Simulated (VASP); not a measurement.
# Cd₂₇S₂₈: constrained RPA: screened Coulomb integrals of the target levels

Cd₂₇S₂₈, defect, 55 atoms in the cell. PBE, constrained RPA for the effective Coulomb interaction; PAW potentials Cd_GW, S_GW (PBE set).

Empty bands asked for: 260; Cutoff of the response function (eV): 80.

## Input

INCAR.step1:
```
  ENCUT = 280
  PREC = Normal
  ISMEAR = 0
  SIGMA = 0.05
  LASPH = True
  EDIFF = 1E-5
  GGA = PE
  ISYM = 0
  ISPIN = 2
  MAGMOM = 55*0.05
  LREAL = Auto
  ALGO = Fast
  IBRION = 2
  NSW = 25
  EDIFFG = -0.04
  NELM = 80
  LWAVE = False
  LCHARG = False
```

INCAR.step2:
```
  ENCUT = 280
  PREC = Accurate
  ISMEAR = -1
  SIGMA = 0.05
  LASPH = True
  EDIFF = 1E-7
  GGA = PE
  ISYM = 0
  ALGO = Normal
  NELM = 150
  LWAVE = True
  LCHARG = False
```

INCAR.step3, as INCAR.step2 but for:
```
- NELM = 150
+ NELM = 40
+ NELMIN = 12
+ NBANDS = 506
+ LOPTICS = True
```

INCAR.step4:
```
SYSTEM = Cd27S28
ENCUT = 280
PREC = Accurate
ISMEAR = -1
SIGMA = 0.05
LASPH = .TRUE.
GGA = PE
ISYM = 0
ALGO = CRPA
NBANDS = 512
ENCUTGW = 80
PRECFOCK = Fast
LOCALIZED_BASIS = BLOCH
LWAVE = .FALSE.
LCHARG = .FALSE.
NCRPA_BANDS = 245 246 247
NTARGET_STATES = 245 246 247
```

INCAR.step5, as INCAR.step4 but for:
```
- NCRPA_BANDS = 245 246 247
```

INCAR.step6, as INCAR.step5 but for:
```
+ OMEGAMAX = 2
+ NCRPA_BANDS = 245 246 247
```

INCAR.step7, as INCAR.step6 but for:
```
- OMEGAMAX = 2
+ OMEGAMAX = 5
```

INCAR.step8 changes the same tag again: OMEGAMAX = 10.

KPOINTS:
```
k-points
0
Gamma
  1 1 1
```

POSCAR.step1:
```
Cd27S28
1.0
   10.3750000000      3.5940054257     -6.7370000000
   -2.0750000000     10.7820162771      0.0000000000
    8.3000000000      0.0000000000      6.7370000000
Cd S
27 28
Direct
    0.0238095238      0.2142857143      0.0238095238
    0.0476190476      0.4285714286      0.5476190476
    0.1666666667      0.5000000000      0.1666666667
    0.9761904762      0.7857142857      0.4761904762
    0.0952380952      0.8571428572      0.0952380952
    0.2619047619      0.3571428571      0.7619047619
    0.3809523809      0.4285714286      0.3809523809
    0.1904761905      0.7142857143      0.6904761905
    0.3095238095      0.7857142857      0.3095238095
    0.1190476191      0.0714285714      0.6190476191
    0.2380952381      0.1428571429      0.2380952381
    0.4761904762      0.2857142857      0.9761904762
    0.5952380952      0.3571428572      0.5952380952
    0.4047619048      0.6428571428      0.9047619048
    0.5238095238      0.7142857143      0.5238095238
    0.3333333333      1.0000000000      0.8333333333
    0.4523809524      0.0714285714      0.4523809524
    0.6904761905      0.2142857143      0.1904761905
    0.8095238095      0.2857142857      0.8095238095
    0.6190476191      0.5714285714      0.1190476191
    0.7380952381      0.6428571429      0.7380952381
    0.5476190476      0.9285714286      0.0476190476
    0.6666666667      0.0000000000      0.6666666667
    0.8333333333      0.5000000000      0.3333333333
    0.9523809524      0.5714285714      0.9523809524
    0.7619047619      0.8571428571      0.2619047619
    0.8809523809      0.9285714286      0.8809523809
    0.7440476191      0.1964285714      0.6190476191
    0.8630952381      0.2678571429      0.2380952381
    0.8869047619      0.4821428571      0.7619047619
    0.0059523809      0.5535714286      0.3809523809
    0.8154761905      0.8392857143      0.6904761905
    0.9345238095      0.9107142857      0.3095238095
    0.1011904762      0.4107142857      0.9761904762
    0.2202380952      0.4821428572      0.5952380952
    0.0297619048      0.7678571428      0.9047619048
    0.1488095238      0.8392857143      0.5238095238
    0.9583333333      0.1250000000      0.8333333333
    0.0773809524      0.1964285714      0.4523809524
    0.3154761905      0.3392857143      0.1904761905
    0.4345238095      0.4107142857      0.8095238095
    0.2440476191      0.6964285714      0.1190476191
    0.3630952381      0.7678571429      0.7380952381
    0.1726190476      0.0535714286      0.0476190476
    0.2916666667      0.1250000000      0.6666666667
    0.5297619048      0.2678571428      0.4047619048
    0.6488095238      0.3392857143      0.0238095238
    0.4583333333      0.6250000000      0.3333333333
    0.5773809524      0.6964285714      0.9523809524
    0.3869047619      0.9821428571      0.2619047619
    0.5059523809      0.0535714286      0.8809523809
    0.6726190476      0.5535714286      0.5476190476
    0.7916666667      0.6250000000      0.1666666667
    0.6011904762      0.9107142857      0.4761904762
    0.7202380952      0.9821428572      0.0952380952
```

Commands (each step's output is kept before the next begins):
```
cat potpaw_PBE.64/Cd_GW/POTCAR potpaw_PBE.64/S_GW/POTCAR > POTCAR
cp INCAR.step1 INCAR
cp POSCAR.step1 POSCAR
mpirun -np 8 vasp_gam > vasp.out
cp CONTCAR POSCAR
rm WAVECAR CHG
cp INCAR.step2 INCAR
mpirun -np 8 vasp_std > vasp.out
cp INCAR.step3 INCAR
mpirun -np 8 vasp_std > vasp.out
cp INCAR.step4 INCAR
mpirun -np 8 vasp_std > vasp.out
rm WFULL*.tmp
cp INCAR.step5 INCAR
mpirun -np 8 vasp_std > vasp.out
rm WFULL*.tmp
cp INCAR.step6 INCAR
mpirun -np 8 vasp_std > vasp.out
rm WFULL*.tmp
cp INCAR.step7 INCAR
mpirun -np 8 vasp_std > vasp.out
rm WFULL*.tmp
cp INCAR.step8 INCAR
mpirun -np 8 vasp_std > vasp.out
```

## Result

- Smallest screened Coulomb mean in the table (eV): 0.37
- Largest (eV): 0.42

Screened Coulomb integrals of the target levels:

| Screening | Number of target states | Screened Coulomb mean (eV) | Screened exchange between states (eV) | Bare exchange between states (eV) |
|---|---|---|---|---|
| those among the target levels left out | 3 | 0.42 | 0.03 | 0.06 |
| nothing left out | 3 | 0.37 | 0.03 | 0.06 |

Target levels:

| Band | Energy (eV) | Occupation |
|---|---|---|
| 245 | 2.38 | 0.76 |
| 246 | 2.41 | 0.64 |
| 247 | 2.41 | 0.60 |

Limits: at Gamma alone the cell of 55 atoms responds, the targets' own transitions included, like a medium with a dielectric constant of 11.8, and the screened values are too low where the host's own constant is smaller; no larger cell was tried.

VASP 6.6.1 took 792 s on 8 cores (AMD EPYC 9R45 (Zen 5)), a shared host.
